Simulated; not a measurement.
CaF2 with Fe replacing Ca: ⁵⁷Fe Mössbauer parameters

Cell: a supercell of CaF2 (fluorite type, Fm-3m) built from a refined structure from the COD, with all atoms left at the host's positions.

```cif
data_Ca7FeF16
_symmetry_space_group_name_H-M 'Fm-3m'
_symmetry_Int_Tables_number 225
_cell_length_a 10.9240
_cell_length_b 10.9240
_cell_length_c 10.9240
_cell_angle_alpha 90.000
_cell_angle_beta 90.000
_cell_angle_gamma 90.000
loop_
_atom_site_label
_atom_site_type_symbol
_atom_site_symmetry_multiplicity
_atom_site_Wyckoff_symbol
_atom_site_fract_x
_atom_site_fract_y
_atom_site_fract_z
Fe Fe 4 a 0.0000 0.0000 0.0000
Ca2 Ca 24 d 0.2500 0.2500 0.0000
Ca8 Ca 4 b 0.5000 0.5000 0.5000
F9 F 32 f 0.1250 0.1250 0.1250
F12 F 32 f 0.6250 0.3750 0.3750
```

One atom of each set is listed; the run and its k-mesh use a cell of 24 atoms with edges of 7.72, 7.72, 7.72 Å.

Computed with an electronic-structure code: DFT, PBE, plane waves and PAW, scalar-relativistic, collinear spin, 420 eV cutoff, Γ-centred 3×3×3 k-points, Fermi–Dirac smearing 0.01 eV, cell charge +1. Start moments as typed (μB): 5 on each Fe, none on the rest. The program fits them to the shells of the files, so those used differ somewhat.

Isomer shifts (against α-Fe) follow from the electron density at the nucleus, δ = α(ρ − ρ₀), with α = -0.366 mm s⁻¹ a₀³ and ρ₀ = 14904.00 a₀⁻³ from a line fitted to 10 measured compounds at this level of theory (rms miss 0.11 mm/s). ΔE_Q = ½eQV_zz(1 + η²/3)^½ with Q = 0.160 b for the 14.4 keV state. B_c is the Fermi-contact field along the atom's own moment; orbital and dipolar fields are not included.

Task: Give the isomer shift and quadrupole splitting and contact field of each Fe site.

Result: 

```
site  atoms    first shell  ρ − ρ₀ (a₀⁻³)  δ (mm/s)  ΔE_Q (mm/s)  η  |m| (μB)  B_c (T)
  Fe      1  8 F at 2.37 Å          -2.97      1.09         0.00  –      4.09    -34.8
```



The defect repeats with the cell of 24 atoms, so it feels its images: sites between two images don't show the values beside a lone defect, and zeros or small values of η there can come from the images' arrangement. A uniform background compensates the cell's charge. The neighbours have not yet relaxed around the defect (largest force 1.4 eV/Å), so a real crystal will differ. Semilocal functionals underestimate the core's spin polarisation, so contact fields of ionic iron come out too small in magnitude.

The run behind this (24 atoms in its input) took 72 s on one thread of Arm Neoverse V1. Command: `dft run input.yaml --threads 1 --pin off --max-ram 3072MiB --backend cpu --events-out ev --progress --plain --runs-dir out`. The machine was shared with other jobs. The program was a development build.
